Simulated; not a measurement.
# Sn3Ge: the cost of one run

Computed with an electronic-structure code (DFT PBE, scalar-relativistic, plane waves, PAW, unless a step's input says otherwise).

## (1) Starting point

It takes space group I4/mmm (No. 139, tetragonal). The conventional cell has a = 4.602 Å, b = 4.602 Å, c = 9.767 Å, α = 90.00°, β = 90.00°, γ = 90.00°. Sn (site symmetry -4m2) is surrounded by 8 Sn at 3.25 to 3.35 Å and 4 Ge at 3.35 Å. Sn (site symmetry 4/mmm) has 4 Ge at 3.25 Å and 8 Sn at 3.35 Å as nearest neighbours. Around Ge (site symmetry 4/mmm) lie 12 Sn at 3.25 to 3.35 Å.

Coordinates:

```
Sn Ge
1.0
    -2.30088    2.30088    4.88341
     2.30088   -2.30088    4.88341
     2.30088    2.30088   -4.88341
Sn Ge
3 1
Cartesian
  0.0000 2.3009 2.4417
  2.3009 0.0000 2.4417
  0.0000 0.0000 4.8834
  0.0000 0.0000 0.0000
```

The start is a polymorph listed in a database, not an invented cell.

## (2) Probe: one point on a coarse mesh

input.yaml

```yaml
crystal:
  lattice:
    - [-2.30088496, 2.30088496, 4.88340616]
    - [2.30088496, -2.30088496, 4.88340616]
    - [2.30088496, 2.30088496, -4.88340616]
  atoms:
    - { symbol: Sn, position: [0.75, 0.25, 0.5] }
    - { symbol: Sn, position: [0.25, 0.75, 0.5] }
    - { symbol: Sn, position: [0.5, 0.5, 0.0] }
    - { symbol: Ge, position: [0.0, 0.0, 0.0] }
basis:
  ecutwfc: 420
kpoints:
  mp_grid: { grid: [6, 6, 6] }
hamiltonian:
  xc: pbe
scf:
  occupations: { method: gaussian, width: 0.1 }
  lower_state_search: "off"
output:
  forces: true
  stress: true
  eigenvalues: true
```

Run with:

```bash
> dft run input.yaml --threads 1 --pin off --max-ram 2560MiB --backend cpu --events-out ev --progress --plain --runs-dir out
```

**Question.** How long does this run take on 1 thread of Arm Neoverse V2, shared host, and how much memory does it need?

About 5.9 s, with a peak of 0.41 GiB.
